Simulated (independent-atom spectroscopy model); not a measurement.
# Y₂SeO₂: microprobe k-ratios

Material: Y₂SeO₂, density 5.549 g/cm³ (from a DFT-relaxed cell). Simulated microprobe data: single-scattering Monte Carlo (8000 tracks, Dirac elastic cross sections, Joy-Luo stopping), k-ratios against notional pure-element standards, absorption on the way out, no fluorescence or Coster-Kronig feeding. H to Be give no line. Absorption of lines under 1 keV comes from tables that are poor there, so their k-ratios are uncertain by tens of per cent; lines near an edge of the matrix are ill-defined too.

Beam 25 keV at normal incidence, take-off angle 40°.

```
 line  mass share (%)  k-ratio  k / mass fraction  escaping fraction  mean depth (nm)
 Y Lα            61.6    0.425               0.69               0.44              760
Se Lα            27.3    0.205               0.75               0.42              780
 O Kα            11.1   0.0179               0.16               0.05              810
```

Run: 1.4 s of CPU time on 1 thread of Intel(R) Xeon(R) Processor @ 2.60GHz (shared host), peak memory 0.87 GiB. The time includes the standards where they had not yet been cached.
